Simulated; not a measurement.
A plane-wave DFT run (scalar-relativistic PAW potentials unless the input names others): input and command.

```yaml
crystal:
  lattice:
    - [0.0, 2.659027698, 2.659027698]
    - [2.659027698, 0.0, 2.659027698]
    - [2.659027698, 2.659027698, 0.0]
  atoms:
    - { symbol: Sc, position: [0.0, 0.0, 0.0] }
    - { symbol: As, position: [0.5, 0.5, 0.5] }
basis:
  ecutwfc: 420
kpoints:
  mp_grid: { grid: [14, 14, 14] }
hamiltonian:
  xc: lda
scf:
  occupations: { method: fixed }
  max_iter: 100
output:
  forces: true
  eigenvalues: true
  stress: true
```

```bash
dft run input.yaml --threads 1 --pin off --max-ram 1228MiB --backend cpu --events-out ev --progress --plain --runs-dir out
```

Abridged log:
```
Basis set: ecut = 420 eV, 725 PW (Γ)
Bands: 17, of which v1, the nominal top of the filled ones, is band 13 counted from 1 (12 counted from 0)
Symmetry: 48 space group operations
k-points: 104 of 2744
SCF iter   1: F=—  HF=-6865.592457 eV  |F-HF|=—  |Δ(HF+E_count)|=         —  Δρ=5.25e-3  dr2=7.09e-3  ethr=1.77e-3  ⟨swp⟩=3.7  Hψ=7045  notcnv=0  defer=100
SCF iter   2: F=—  HF=-6865.590509 eV  |F-HF|=—  |Δ(HF+E_count)|=   1.95e-3  Δρ=2.47e-3  dr2=2.59e-3  ethr=2.73e-5  ⟨swp⟩=2.8  Hψ=3998  notcnv=0  defer=207
SCF iter   3: F=—  HF=-6865.589981 eV  |F-HF|=—  |Δ(HF+E_count)|=   5.27e-4  Δρ=1.53e-3  dr2=5.55e-4  ethr=9.94e-6  ⟨swp⟩=3.0  Hψ=3302  notcnv=0  defer=207
SCF iter   4: F=—  HF=-6865.589885 eV  |F-HF|=—  |Δ(HF+E_count)|=   9.66e-5  Δρ=6.73e-4  dr2=1.02e-4  ethr=2.13e-6  ⟨swp⟩=2.0  Hψ=2085  notcnv=0  defer=205
SCF iter   5: F=—  HF=-6865.589864 eV  |F-HF|=—  |Δ(HF+E_count)|=   2.02e-5  Δρ=1.40e-4  dr2=4.40e-6  ethr=3.92e-7  ⟨swp⟩=2.1  Hψ=2120  notcnv=0
SCF iter   6: F=—  HF=-6865.589866 eV  |F-HF|=—  |Δ(HF+E_count)|=   1.86e-6  Δρ=1.47e-5  dr2=3.49e-8  ethr=3.85e-10  ⟨swp⟩=4.0  Hψ=8278  notcnv=0
SCF iter   7: F=-6865.589866 eV  HF=-6865.589866 eV  |F-HF|=4.31e-10  |Δ(HF+E_count)|=   3.15e-9  Δρ=1.81e-6  dr2=5.55e-10  ethr=1.34e-10  ⟨swp⟩=1.2  Hψ=5278  notcnv=0
SCF 1 converged in 7 iterations: F = -6865.589866 eV  dr2 = 5.55e-10
SCF converged after 7 iterations
Free energy (F): -6865.589866 eV
Harris-Foulkes:  -6865.589866 eV  (|F-HF|=4.31e-10)
Internal energy: -6865.589866 eV  (E = F + TS)
E sigma→0 (E₀):  -6865.589866 eV
Fermi energy:    12.897039 eV
--- Forces (eV/Å), atoms counted from 1 ---
  atom   1  Sc     0.00000000     0.00000000     0.00000000
  atom   2  As     0.00000000     0.00000000     0.00000000
--- Stress (GPa, compression-positive) ---
        2.390335       0.000000       0.000000
        0.000000       2.390335       0.000000
        0.000000       0.000000       2.390335
  P = ⅓ Tr σ = 2.3903 GPa (23.903 kbar)
```

**Question.** Find the fault.

**Answer.** The fault is fixed occupations on a metal: they fill the same number of bands at every k-point, while the true filling differs from point to point (scf.occupations: {"method": "fermi_dirac", "width": 0.15} → {"method": "fixed"}, the first being the value of the sound run). Setting it back cures it. The run converged all the same, with an energy at zero smearing 11.36 meV/atom above the reference's, pressure 2.39 GPa, largest force 0.000 eV/Å, no gap on the mesh, so convergence alone doesn't show that an input is right. A reference run from the same start on usual settings converged with pressure 2.07 GPa, largest force 0.000 eV/Å, no gap on the mesh.

Run times: of two timed runs behind this (inputs of 2 atoms), the shorter needed 8.5 s of wall time and the longer 11 s, on one thread (processor not recorded). For example: LDA single point, 8.5 s. The program was a development build.
